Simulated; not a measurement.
In3GaN4 (P3m1), work and stress of cleavage

Level of theory: DFT r2SCAN, scalar-relativistic, plane waves, PAW. Cutoff 500 eV, Γ-centred 11×11×3 k-points, Gaussian smearing of 0.03 eV. No spin polarisation. Energies are free energies at this smearing, counted from the undisturbed cell; pressure is positive in compression.

Reference structure (relaxed at this level; it needn't be the usual structure):

```xyz
8
Lattice="-3.4551 0.0000 0.0000 -1.7276 -2.9922 0.0000 0.0000 0.0000 11.2486" Properties=species:S:1:pos:R:3 pbc="T T T"
In   -5.1827   -2.9922    4.0124
In   -1.7276   -0.9974    6.9312
In   -1.7276   -0.9974    1.0914
Ga   -5.1827   -2.9922    9.6025
N    -5.1827   -2.9922    7.6752
N    -5.1827   -2.9922    1.8541
N    -1.7276   -0.9974   10.1573
N    -1.7276   -0.9974    4.7727
```

The cut lies on the cell's a–b face, a (0 0 1) plane (indices in the standard cell, whose axes needn't be the Cartesian ones shown) of area 10.34 Å², between layers 2.18 Å apart. Vector c is lengthened by d along the normal with the atoms' Cartesian places fixed: one unrelaxed cut a cell. The traction is positive where the two halves pull on each other.

| d (Å) | energy (J/m²) | traction (GPa) |
| --- | --- | --- |
| -0.30 | 1.19 | -99.2 |
| -0.15 | 0.23 | -34.6 |
| 0.00 | 0.00 | 0.0 |
| 0.25 | 0.36 | 24.3 |
| 0.50 | 1.06 | 29.8 |
| 0.75 | 1.80 | 28.5 |
| 1.00 | 2.47 | 24.8 |
| 1.50 | 3.49 | 16.2 |
| 2.00 | 4.12 | 9.4 |
| 3.00 | 4.63 | 2.3 |
| 4.50 | 4.78 | 0.4 |
| 6.00 | 4.82 | 0.2 |

What are the work of separation and the cleavage stress, and do they fit the universal binding curve?

The energy levels off near W ≈ 4.82 J/m² (the traction is down to 0.2 GPa), the energy of the two unrelaxed faces, 2.41 J/m² each on average. The largest sampled traction is 29.8 GPa at d = 0.50 Å, and a parabola through it and its two neighbours peaks at σ_max ≈ 30.1 GPa, d ≈ 0.58 Å. The curve E = W[1 − (1 + d/ℓ)exp(−d/ℓ)] peaks in traction at d = ℓ with σ_max = W/(eℓ); with 1 J/m² per Å = 10 GPa this W and σ_max give ℓ = 0.59 Å. A parabola through that curve at the same three d peaks at 0.61 Å, against 0.58 Å here, a fair fit. The cut parts unlike faces (N and In); in an ionic crystal that makes them polar, and the energy then depends on the thickness of the slab. The opened faces are metallic here, and spin polarisation, left out, could lower W. Real crystals break at far lower stress, because cracks concentrate it, and on the plane of lowest W, which needn't be this one.

The cut is rigid; relaxing the faces lowers these energies and usually the stresses.

The gap closes along the scan, which can put kinks into the curve.

Cost: 12 runs of about 6 core-minutes in all, on Intel Xeon 6975P-C (Granite Rapids) (shared hosts).